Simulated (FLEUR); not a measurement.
The system is LaAs.

```xyz
2
Lattice="0.0000 3.0755 3.0755 3.0755 0.0000 3.0755 3.0755 3.0755 0.0000" Properties=species:S:1:pos:R:3 pbc="T T T"
La    3.0755    3.0755    3.0755
As    0.0000    0.0000    0.0000
```

```yaml
Program: FLEUR MaX-R8.1 (later development tree)
Task: single point
Functional: PBE
Potentials_or_basis: all-electron
Basis: FLAPW
Kmax: 4.1 1/bohr
k_mesh: 8 × 8 × 8
Occupations: fermi-dirac, width 0.05 eV
Spin: no spin polarisation
Gmax: 12.7 1/bohr
Muffin-tin_radii: La 2.66, As 2.4 bohr
lmax: La 11, As 10
Local_orbitals_a_species: La 5, As 6
Max_iterations: 60
Mixing_factor: 0.05
Mixer: Anderson
Mixer_history: 15
Density_convergence: 1e-05 me/bohr^3
```

On this cell: largest force zero by symmetry; band gap on the k mesh none (metal or under the smearing width).

The same run follows on a disturbed copy (atoms moved at random, drawn with an rms of 0.05 Å):

```xyz
2
Lattice="0.0000 3.0755 3.0755 3.0755 0.0000 3.0755 3.0755 3.0755 0.0000" Properties=species:S:1:pos:R:3 pbc="T T T"
La    3.0823    3.0753    3.0294
As    0.0085    0.0486    0.0106
```

Question: What changes?

Answer: The energy (extrapolated to zero smearing) moves by +3.7 meV/atom; largest force 0.210 eV/Å; band gap on the k mesh none (metal or under the smearing width).

Forces in eV/Å, atoms in the order of the input:
```
La   0.005  0.137  0.160
As  -0.005 -0.137 -0.159
```

Of two timed runs behind this (PBE single point; inputs of 2 atoms), the shorter needed 66 s of wall time and the longer 30 min, on one thread of Arm Neoverse V2. Launch command: `inpgen -f crystal.txt -profile fastHighL; fleur_MPI`. The hosts were shared, so the times are rough.
